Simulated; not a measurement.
A plane-wave DFT run (scalar-relativistic PAW potentials unless the input names others): input and command.

```yaml
crystal:
  lattice:
    - [6.210492082, 0.0, 0.0]
    - [0.0, 6.210492082, 0.0]
    - [0.0, 0.0, 6.210492082]
  atoms:
    - { symbol: Zn, position: [0.5, 0.5, 0.0] }
    - { symbol: Zn, position: [0.5, 0.0, 0.5] }
    - { symbol: Zn, position: [0.0, 0.5, 0.5] }
    - { symbol: Zn, position: [0.0, 0.0, 0.0] }
    - { symbol: Se, position: [0.1104243629, 0.8895756371, 0.3895756371] }
    - { symbol: Se, position: [0.8895756371, 0.3895756371, 0.1104243629] }
    - { symbol: Se, position: [0.3895756371, 0.1104243629, 0.8895756371] }
    - { symbol: Se, position: [0.6104243629, 0.6104243629, 0.6104243629] }
    - { symbol: Se, position: [0.8895756371, 0.1104243629, 0.6104243629] }
    - { symbol: Se, position: [0.1104243629, 0.6104243629, 0.8895756371] }
    - { symbol: Se, position: [0.6104243629, 0.8895756371, 0.1104243629] }
    - { symbol: Se, position: [0.3895756371, 0.3895756371, 0.3895756371] }
basis:
  ecutwfc: 420
kpoints:
  mp_grid: { grid: [4, 4, 4] }
hamiltonian:
  xc: pbe
scf:
  occupations: { method: gaussian, width: 0.02 }
  initial_density: { chi_scale: 0.0 }
output:
  forces: true
  eigenvalues: true
  stress: true
```

```bash
dft run input.yaml --threads 2 --pin off --max-ram 5120MiB --backend cpu --events-out ev --progress --plain --runs-dir out
```

Abridged log:
```
Basis set: ecut = 420 eV, 4697 PW (Γ), exchange–correlation on 90×90×90 points (8 copies of the dense FFT grid, shifted against one another)
Bands: 106, of which v1, the nominal top of the filled ones, is band 88 counted from 1 (87 counted from 0)
Symmetry: 24 space group operations
k-points: 11 of 64
SCF iter   1: F=—  HF=-57033.348743 eV  |F-HF|=—  |Δ(HF+E_count)|=         —  Δρ=3.49e-2  dr2=3.19e0  ethr=3.10e-3  ⟨swp⟩=6.4  Hψ=4451  notcnv=0  defer=4
SCF iter   2: F=—  HF=-57032.649262 eV  |F-HF|=—  |Δ(HF+E_count)|=   6.99e-1  Δρ=2.18e-2  dr2=7.78e-1  ethr=1.81e-3  ⟨swp⟩=2.0  Hψ=1855  notcnv=0  defer=123
SCF iter   3: F=—  HF=-57032.531966 eV  |F-HF|=—  |Δ(HF+E_count)|=   1.17e-1  Δρ=1.04e-2  dr2=2.52e-1  ethr=4.42e-4  ⟨swp⟩=2.0  Hψ=1857  notcnv=0  defer=123
SCF iter   4: F=—  HF=-57032.429044 eV  |F-HF|=—  |Δ(HF+E_count)|=   1.03e-1  Δρ=2.72e-3  dr2=9.00e-3  ethr=1.43e-4  ⟨swp⟩=2.4  Hψ=1568  notcnv=0  defer=123
SCF iter   5: F=—  HF=-57032.434043 eV  |F-HF|=—  |Δ(HF+E_count)|=   5.00e-3  Δρ=7.17e-4  dr2=1.05e-3  ethr=5.12e-6  ⟨swp⟩=2.1  Hψ=1859  notcnv=0  defer=79
automatic band count: iteration 5 solves 102 bands in place of 106: the levels show a gap, and the empty bands left out lie too high to hold charge; the band table lists the bands solved (type scf.n_extra_bands for more)
SCF iter   6: F=—  HF=-57032.434110 eV  |F-HF|=—  |Δ(HF+E_count)|=   6.67e-5  Δρ=2.05e-4  dr2=1.24e-4  ethr=5.99e-7  ⟨swp⟩=2.0  Hψ=2011  notcnv=0  defer=79
SCF iter   7: F=—  HF=-57032.434204 eV  |F-HF|=—  |Δ(HF+E_count)|=   9.46e-5  Δρ=1.02e-4  dr2=1.48e-5  ethr=7.03e-8  ⟨swp⟩=2.0  Hψ=1571  notcnv=0  defer=79
SCF iter   8: F=—  HF=-57032.434163 eV  |F-HF|=—  |Δ(HF+E_count)|=   4.08e-5  Δρ=1.50e-5  dr2=4.65e-7  ethr=8.43e-9  ⟨swp⟩=2.0  Hψ=1527  notcnv=0  defer=79
SCF iter   9: F=-57032.434164 eV  HF=-57032.434164 eV  |F-HF|=2.94e-8  |Δ(HF+E_count)|=   5.46e-7  Δρ=5.31e-6  dr2=5.53e-8  ethr=5.68e-11  ⟨swp⟩=9.5  Hψ=5103  notcnv=0
SCF 1 converged in 9 iterations: F = -57032.434164 eV  dr2 = 5.53e-8
SCF converged after 9 iterations
Free energy (F): -57032.434164 eV
Harris-Foulkes:  -57032.434164 eV  (|F-HF|=2.94e-8)
Internal energy: -57032.434164 eV  (E = F + TS)
E sigma→0 (E₀):  -57032.434164 eV
Fermi energy:    10.536677 eV
--- Forces (eV/Å), atoms counted from 1 ---
  atom   1  Zn     0.00000000     0.00000000     0.00000000
  atom   2  Zn     0.00000000     0.00000000     0.00000000
  atom   3  Zn     0.00000000     0.00000000     0.00000000
  atom   4  Zn     0.00000000     0.00000000     0.00000000
  atom   5  Se     0.00002138    -0.00002138    -0.00002138
  atom   6  Se    -0.00002138    -0.00002138     0.00002138
  atom   7  Se    -0.00002138     0.00002138    -0.00002138
  atom   8  Se     0.00002138     0.00002138     0.00002138
  atom   9  Se    -0.00002138     0.00002138     0.00002138
  atom  10  Se     0.00002138     0.00002138    -0.00002138
  atom  11  Se     0.00002138    -0.00002138     0.00002138
  atom  12  Se    -0.00002138    -0.00002138    -0.00002138
--- Stress (GPa, compression-positive) ---
        5.015407       0.000000       0.000000
        0.000000       5.015407       0.000000
        0.000000       0.000000       5.015407
  P = ⅓ Tr σ = 5.0154 GPa (50.154 kbar)
```

Apart from outputs, empty bands and the relaxation, which only the reference makes, the input differs from a reference run on usual settings in scf.initial_density.chi_scale: not typed → 0.0. The reference, at the same geometry, ended its own course with pressure 5.02 GPa, largest force 0.000 eV/Å, gap on the mesh 0.78 eV. This run converged in 9 SCF iterations with an energy at zero smearing within 0.01 meV/atom of the reference's, pressure 5.02 GPa, largest force 0.000 eV/Å, gap on the mesh 0.78 eV.

Time: 20 s on 2 threads of AMD EPYC (Zen 3) (shared host), peak memory 0.74 GiB.